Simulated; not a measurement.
DFT+U series on GdGe (Cmcm)

```xyz
4
Lattice="2.1467 -5.4359 0.0000 2.1467 5.4359 0.0000 0.0000 0.0000 4.0018" Properties=species:S:1:pos:R:3 pbc="T T T"
Gd    2.1467    3.9043    3.0014
Gd    2.1467   -3.9043    1.0005
Ge    2.1467    0.8746    3.0014
Ge    2.1467   -0.8746    1.0005
```

The source of the geometry is a structure from the Materials Project; atoms and cell stay fixed.

Settings: PBE, 6×6×6 k mesh, Fermi–Dirac smearing of 0.03 eV. PAW means the program on its default frozen-core files; LAPW is all-electron LAPW. Site moments are integrated in spheres about the atoms, whose radii differ between the methods. Start moments of the first PAW run (μB): Gd1 7, Gd2 7.

U is Dudarev's effective value on Löwdin-orthogonalised free-atom orbitals with fully localised double counting, unless a row says otherwise (a row with U and J takes Liechtenstein's form); the search for lower states is left at its default. Gaps are Kohn–Sham gaps on the k mesh over both spins.

| run | largest site moment PAW (μB) | largest site moment LAPW (μB) | gap PAW (eV) | gap LAPW (eV) | Gd f electrons PAW | electrons LAPW | P PAW (GPa) | P LAPW (GPa) |
| --- | --- | --- | --- | --- | --- | --- | --- | --- |
| no U | 7.06 | 7.11 | metal | metal | 7.10 | 7.09 | 1.0 | 1.0 |
| U = 2 eV on Gd f | 7.12 | 7.17 | metal | metal | 7.04 | 7.04 | 0.9 | 0.9 |
| U = 4 eV on Gd f | 7.14 | 7.19 | metal | metal | 7.02 | 7.02 | 1.0 | 1.1 |
| U = 6 eV on Gd f | 7.15 | 7.20 | metal | metal | 7.01 | 7.01 | 1.2 | 1.2 |
| U = 4 eV on Gd f, around-mean-field double counting | 7.06 | 7.10 | metal | metal | 7.10 | 7.10 | 1.0 | 1.0 |

Spin–orbit coupling is left out although heavy atoms are present. With open f shells a run can end in a state that isn't the lowest. These are results for the start and cell typed. The real compound can order otherwise, in a larger cell, or not at all, since semilocal functionals without spin fluctuations often overstate magnetism; near a collapse of the moment, mesh and smearing move it by tens of per cent. Left out because they may lie on a higher state: PAW, second moment reversed; no U; LAPW, second moment reversed; no U; PAW, second moment reversed; U = 2 eV on Gd f; LAPW, second moment reversed; U = 2 eV on Gd f; and 5 more.

Timing: 10 timed runs behind this (inputs of 4 atoms) needed 26 s to 2.6 min of wall time each (median 79 s), on 2 threads of Arm Neoverse V1. Launch command: `dft run input.yaml --threads 2 --pin off --max-ram 6144MiB --backend cpu --events-out ev --progress --plain --runs-dir out`. The hosts were shared, and the program was a development build.
